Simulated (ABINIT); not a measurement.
Set up this calculation in ABINIT 10.8.3 (patched build), as the native input.

| Item | Value |
| --- | --- |
| Task | band structure |
| Functional | PBEsol |
| Potentials or basis | JTH PAW PBE v2.0 |
| Cutoff | 626 eV |
| k mesh | 8 × 8 × 5 |
| Occupations | fermi-dirac, width 0.05 eV |
| Spin | no spin polarisation |
| Fine-grid cutoff | 1224.51 eV |

Bi2O3:

```
Bi O
1.0
     3.85352    0.00000    0.00000
    -1.92676    3.33725    0.00000
     0.00000    0.00000    5.92726
Bi O
2 3
Direct
  0.33333 0.66667 0.24352
  0.66667 0.33333 0.75648
  0.00000 0.00000 0.00000
  0.33333 0.66667 0.63152
  0.66667 0.33333 0.36848
```

Measurements of this composition are mostly on another form, of space group No. 14.

One way to write it, as run:

run.abi

```
ndtset 2

pp_dirpath "./"
pseudos "Bi.GGA_PBE-JTH.xml, O.GGA_PBE-JTH.xml"

acell 3*1.0
rprim
     7.2821034009     0.0000000000     0.0000000000
    -3.6410517005     6.3064865382     0.0000000000
     0.0000000000     0.0000000000    11.2008978090
ntypat 2
znucl 83 8
natom 5
typat 1 1 2 2 2
xcart
    -0.0000000002     2.2248326380     1.4433923926
     1.9267615838     1.1124163189     4.4838674696
     0.0000000000     0.0000000000     0.0000000000
    -0.0000000002     2.2248326380     3.7431755020
     1.9267615838     1.1124163189     2.1840843602 Angstrom

ecut 23.0
pawecutdg 45.0
pawxcdev 0

ixc -116133

occopt 3
tsmear 0.05 eV

nstep 100

iomode 3
prtwf 0
prteig 0
prtebands 0
enunit 1
prtden1 1
prtvha1 1
prtvclmb1 1
prtpot1 1

kptopt1 1
ngkpt1 8 8 5
nshiftk1 1
shiftk1 0.0 0.0 0.0
nband1 29
tolvrs1 1.0e-9

iscf2 -2
getden2 1
nband2 35
nbdbuf2 4
tolwfr2 1.0e-11
kptopt2 -7
ndivsm2 8
prteig2 1
kptbounds2
     0.0000000000     0.0000000000     0.0000000000
     0.5000000000     0.0000000000     0.0000000000
     0.3333333333     0.3333333333     0.0000000000
     0.0000000000     0.0000000000     0.0000000000
     0.0000000000     0.0000000000     0.5000000000
     0.5000000000     0.0000000000     0.5000000000
     0.3333333333     0.3333333333     0.5000000000
     0.0000000000     0.0000000000     0.5000000000
```

Potentials or basis: JTH PAW PBE v2.0.

The run is started by

```bash
$ abinit run.abi > log 2>&1
```

Results of the run:

```
Pressure                                              : -0.8 GPa
Largest force                                         : 0.081 eV/Å
Band gap on the k mesh                                : 1.24 eV, indirect (least direct gap 1.69 eV)
Band gap along the path                               : 1.06 eV, indirect (least direct gap 1.54 eV)
Valence electrons inside the program's atomic spheres : Bi 12.02; O 4.44, 4.51
```

Caveat: the PAW data sets were made with another functional, which shifts forces and pressure a little; spin-orbit coupling is left out, which as a rule narrows the gap of such compounds by several tenths of an eV; the mesh misses the band edges, which the band path finds closer together.

Run time: 7.8 min on 1 thread of Arm Neoverse V2 (shared host), peak memory 0.25 GiB.
